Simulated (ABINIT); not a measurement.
A calculation with ABINIT 10.8.3 (patched build) of LaCu2 (ASE script, structure from a P1 CIF):

File run.py:

```python
import json, os
import numpy as np
from ase.units import GPa
from ase.calculators.abinit import Abinit, AbinitProfile
from ase.io import read

atoms = read('LaCu2.cif')

profile = AbinitProfile(command='abinit', pp_paths=[os.path.abspath('pseudos')])
params = dict(
    pps='pawxml', xc='PBE',
    ecut=707.496,
    pawecutdg=1306.1465,
    kptopt=1,
    ngkpt=[7, 7, 7],
    nshiftk=1,
    shiftk=[0.0, 0.0, 0.0],
    ixc=11,
    nband=33,
    occopt=3,
    tsmear=0.05,
    nstep=100,
    tolvrs=1e-09,
    prtwf=0,
    prtden=0,
)

atoms.calc = Abinit(profile=profile, directory='run', **params)
energy = atoms.get_potential_energy()
forces = atoms.get_forces()
stress = atoms.get_stress()
print(f'energy {energy:.6f} eV')
print('forces (eV/A)')
print(np.round(forces, 5))
print('stress (GPa, Voigt, tension positive)', np.round(stress / GPa, 4))
json.dump(dict(energy=energy, forces=forces.tolist(), stress=stress.tolist(), cell=atoms.cell.tolist(), frac=atoms.get_scaled_positions(wrap=False).tolist()), open('results.json', 'w'))
```

File LaCu2.cif:

```cif
data_LaCu2
_cell_length_a 4.34500000
_cell_length_b 4.34500000
_cell_length_c 3.81900000
_cell_angle_alpha 90.00000000
_cell_angle_beta 90.00000000
_cell_angle_gamma 120.00000000
_space_group_name_H-M_alt 'P1'
_space_group_name_Hall 'P 1'
_space_group_IT_number 1
loop_
_space_group_symop_operation_xyz
'x,y,z'
loop_
_atom_site_label
_atom_site_type_symbol
_atom_site_symmetry_multiplicity
_atom_site_Wyckoff_symbol
_atom_site_fract_x
_atom_site_fract_y
_atom_site_fract_z
_atom_site_occupancy
La1 La 1 a 0.0000000000 0.0000000000 0.0000000000 1
Cu1 Cu 1 a 0.6666666667 0.3333333333 0.5000000000 1
Cu2 Cu 1 a 0.3333333333 0.6666666667 0.5000000000 1
```

Potentials or basis: JTH PAW PBE v2.0.

Launch:

```bash
$ python run.py
```

Task: Write the same calculation in another form: native input, structure from a POSCAR.

Result: As run:

The input run.abi:

```
# Pseudopotentials
pp_dirpath "./"
pseudos "La.GGA_PBE-JTH.xml, Cu.GGA_PBE-JTH.xml"

# Structure
structure "poscar:POSCAR"
natom 3

# Plane-wave basis
ecut 26.0
pawecutdg 48.0

# k points
kptopt 1
ngkpt 7 7 7
nshiftk 1
shiftk 0.0 0.0 0.0

# Exchange and correlation
ixc 11

# Bands and occupations
nband 33
occopt 3
tsmear 0.05 eV

# SCF cycle
nstep 100
tolvrs 1.0e-9

# Output
iomode 3
prtwf 0
prteig 0
prtebands 0
enunit 2
prtden 1
prtvha 1
prtvclmb 1
prtpot 1
```

The input POSCAR:

```
LaCu2
1.0
    4.3450000000      0.0000000000      0.0000000000
   -2.1725000000      3.7628803794      0.0000000000
    0.0000000000      0.0000000000      3.8190000000
La Cu
1 2
Direct
    0.0000000000      0.0000000000      0.0000000000  La
    0.6666666667      0.3333333333      0.5000000000  Cu
    0.3333333333      0.6666666667      0.5000000000  Cu
```

Potentials or basis: JTH PAW PBE v2.0.

Launch:

```sh
$ abinit run.abi > log 2>&1
```

Both were run:

|  | ASE script, structure from a P1 CIF | native input, structure from a POSCAR |
| --- | --- | --- |
| Pressure | 0.7 GPa | 0.7 GPa |
| Band gap on the k mesh | none (metal or under the smearing width) | none (metal or under the smearing width) |
| Valence electrons inside the program's atomic spheres | La 7.90; Cu 17.36 | La 7.90; Cu 17.36 |

Keys that steer only the numerical path or the files written may differ.

Two timed runs behind this (PBE single point; inputs of 3 atoms) took 5.8 min of wall time each, on one thread of Arm Neoverse N1. The hosts were shared, so the times are rough.
